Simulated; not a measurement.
**KF with Na replacing K: Gradients around a point defect**

Defect: Na replacing K, neutral cell, 54 atoms; a supercell of KF (rock salt type, Fm-3m) built from a Materials Project structure (computed, not necessarily an observed phase), with the ions relaxed around the defect (PBE).

```cif
data_K26NaF27
_symmetry_space_group_name_H-M 'Fm-3m'
_symmetry_Int_Tables_number 225
_cell_length_a 15.9265
_cell_length_b 15.9265
_cell_length_c 15.9265
_cell_angle_alpha 90.000
_cell_angle_beta 90.000
_cell_angle_gamma 90.000
loop_
_atom_site_label
_atom_site_type_symbol
_atom_site_symmetry_multiplicity
_atom_site_Wyckoff_symbol
_atom_site_fract_x
_atom_site_fract_y
_atom_site_fract_z
Na Na 4 a 0.0000 0.0000 0.0000
K2 K 48 h 0.1654 0.1654 0.0000
K5 K 32 f 0.3331 0.1669 0.1669
K15 K 24 e 0.5000 0.5000 0.3319
F28 F 32 f 0.1668 0.1668 0.1668
F30 F 24 e 0.5000 0.5000 0.1574
F32 F 48 i 0.5000 0.3335 0.3335
F41 F 4 b 0.5000 0.5000 0.5000
```

One atom of each set is listed; the run and its k-mesh use a cell of 54 atoms with edges of 11.26, 11.26, 11.26 Å.

The numbers come from a DFT calculation (PBE, plane waves and PAW, scalar-relativistic, 420 eV cutoff, Γ-centred 2×2×2 k-points, Fermi–Dirac smearing 0.01 eV).

Conventions: |V_zz| ≥ |V_yy| ≥ |V_xx|, η = (V_xx − V_yy)/V_zz, C_Q = eQV_zz/h.

Moments used: Q(23Na) = 104.0 mb; Q(39K) = 60.30 mb. A dash for C_Q marks nuclei without such a moment.

Problem. List the sites by distance from the defect with their parameters.

Solution. The run is not spin-polarised.

```csv
site,atoms alike,distance (Å),to the next image (Å),V_zz (10²¹ V/m²),η,C_Q (MHz)
Na,1,0.00,11.26,0.00,–,0
F30,6,2.51,9.65,1.14,0.00,–
K2,12,3.72,7.54,-0.59,0.94,-0.863
F28,8,4.60,7.96,-0.063,0.00,–
K15,6,5.29,8.40,0.76,0.00,1.11
F32,12,5.94,5.94,0.17,0.09,–
K5,8,6.50,6.50,-0.005,0.00,-0.008
F41,1,7.96,7.96,0.00,–,–
```

In the pure host every site is cubic and has no gradient, so all of these come from the defect and its images; values under about 0.05 can also be noise of the relaxation.

The impurity has 6 F at 2.51 Å.

The defect repeats with the cell of 54 atoms, so it feels its images. F32, K5 and F41 lie about as near to a second image as to the first, so V_zz and η there (zeros too) aren't those beside a lone defect. The relaxation keeps the site symmetry m-3m of the start, so the impurity can't leave its site; a start off the site could end lower. Where η is near 1 the sign of V_zz means little.

Cost: the run behind this (54 atoms in its input) needed 6.2 min on one thread of Arm Neoverse V1. Launch command: `dft run input.yaml --threads 1 --pin off --max-ram 3072MiB --backend cpu --events-out ev --progress --plain --runs-dir out`. The machine was shared, and the program was a development build.
